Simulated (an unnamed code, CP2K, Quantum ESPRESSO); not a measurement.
## The equilibrium volume of LaBi

**What was measured.** The equilibrium volume of LaBi (Fm-3m) is reported as 35.61 Å³/atom (arxiv:1604.08945). The runs below try to reproduce it.

Symmetry: Fm-3m, No. 225, cubic system. Conventional cell: a = 6.565 Å, b = 6.565 Å, c = 6.565 Å, α = 90.00°, β = 90.00°, γ = 90.00°. Bi (site symmetry m-3m) has 6 La at 3.28 Å as nearest neighbours. Around La (site symmetry m-3m) lie 6 Bi at 3.28 Å.

| rung | level | program and potentials | cutoff (eV) | k mesh | smearing | task | core time | chip | equilibrium volume (Å³/atom) | miss | notes |
| --- | --- | --- | --- | --- | --- | --- | --- | --- | --- | --- | --- |
| GGA | PBEsol | unnamed code, all-electron LAPW, scalar-relativistic | - | 7 × 7 × 7 | fermi-dirac 0.05 | relaxation of cell and atoms | 12 s | Intel Xeon 6975P-C Granite Rapids | 35.27 | -1.0 % | - |
| GGA + dispersion | PBEsol+D3(BJ) | unnamed code, all-electron LAPW, scalar-relativistic | - | 7 × 7 × 7 | fermi-dirac 0.05 | relaxation of cell and atoms | 23 s | Intel Xeon Platinum 8488C Sapphire Rapids | 33.77 | -5.2 % | - |
| GGA + dispersion | BLYP+D3(BJ) | unnamed code, all-electron LAPW, scalar-relativistic | - | 7 × 7 × 7 | fermi-dirac 0.05 | relaxation of cell and atoms | 23 s | Arm Neoverse V1 | 35.55 | -0.2 % | - |
| LDA | LDA | unnamed code, all-electron LAPW, scalar-relativistic | - | 7 × 7 × 7 | fermi-dirac 0.05 | equation of state | 50 s | Arm Neoverse V2 | 34.39 | -3.4 % | - |
| GGA | PBEsol | Quantum ESPRESSO, PseudoDojo 0.4.1 SR PBEsol standard | 1497 | 7 × 7 × 7 | fermi-dirac 0.05 | equation of state | - | AMD EPYC 9R45 Zen 5 | 35.23 | -1.1 % | - |
| LDA | LDA | CP2K, GTH_POTENTIALS Bi GTH-PADE-q5, La GTH-PADE-q11; TZVP-MOLOPT-PBE-GTH, TZVP-MOLOPT-SR-GTH basis | - | 7 × 7 × 7 | fermi-dirac 0.05 | equation of state | - | Arm Neoverse V2 | 34.42 | -3.3 % | atomic basis |

Times are single runs on shared hosts and different chips, so they are rough; meshes, cutoffs and the tasks' sizes weigh on the time. All rows: no spin polarisation. Smearing widths are in eV. For a metal such meshes aren't converged. Meshes are those of the run's cell of 2 atoms unless a note names another. Relaxations start from the cell shown or near it and stop with a little pressure left. The cell shown, of 35.37 Å³ an atom, is the runs' start and not the measured value. Misses use the values as printed. Runs on faulty files, with rough fits or with known faults for this quantity aren't shown. PBE isn't shown for this crystal. No row holds spin-orbit coupling.

By rung: LDA 34.39; GGA 35.23 to 35.27; GGA + dispersion 33.77 to 35.55; LDA in atomic bases 34.42 (Å³/atom). Measured: 35.61 Å³/atom (arxiv:1604.08945). Closest, coarse meshes and atomic bases left aside, is BLYP+D3(BJ) (-0.2 %). The runs are for a static lattice, while measurements hold temperature and zero-point motion.

Quantum ESPRESSO was version 7.5.
